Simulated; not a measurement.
Mg: pressure as volume per atom varies

All results are calculated. Periodic Kohn-Sham DFT of a crystal at fixed atoms; pressure and stress are positive in compression; the energy is the free energy less that of spherical unpolarised free atoms; site moments are those in the method's own spheres, positive along +z.

Cell of the first row (space group Im-3m, No. 229):
```
Mg
1.0
     -1.4565     1.4565     1.4565
      1.4565    -1.4565     1.4565
      1.4565     1.4565    -1.4565
Mg
1
Direct
  0.00000 0.00000 0.00000
```

Settings of every row: method frozen-core PAW; functional PBE; relativity scalar; k mesh 19x19x19; filling fermi-dirac; smearing width 0.03 eV; wave cutoff 420 eV; paw set soft_2.

Atom start moment: 0 on all atoms.

Limits: all rows lie far from zero pressure; cell far from its zero-pressure volume.

| row | volume per atom (Å³) | pressure (GPa) |
| --- | --- | --- |
| 1 | 12.36 | 72.511 |
| 2 | 12.618 | 67.383 |
| 3 | 12.875 | ? |
| 4 | 13.133 | 58.237 |
| 5 | 13.39 | 54.155 |

Question: what pressure should row 3 give?

Worked fit of pressure. Take u = (V_r/V)^(2/3) − 1 with V_r = 12.875 Å³ an atom, which is twice the finite (Eulerian) strain; such expansions in the strain, on which the Birch-Murnaghan equation of state is built, carry the rest volume and the bulk modulus. The shown rows have u = 0.02759, 0.01353, -0.01314, -0.02581. Least squares give pressure = 62.6486 + 342.784 × u + 531.6 × u² GPa; a straight line predicts inner rows, each left out in turn, worse (root mean square 0.22 against 0.002 GPa). The rows lie off it by 0.000, -0.001, 0.001, 0.000. The withheld row has u = 0, so the fit gives 62.6486 + 342.784 × (0) + 531.6 × (0)² = 62.649 GPa.

The calculation gave 62.636 GPa. The fit lies 0.013 GPa (0.071 % of the column's range) above it; its largest miss of a shown row is 0.001 GPa.

Cost: 5 timed runs behind this took 1.1 to 83 s of wall time each (median 1.1 s), on one thread of AMD EPYC 9R45 (Zen 5). Launch command: `dft run input.yaml --threads 1 --pin off --max-ram 2048MiB --backend cpu --events-out ev --progress --plain --runs-dir out`. The hosts were shared, so the times are rough. The program was a development build.
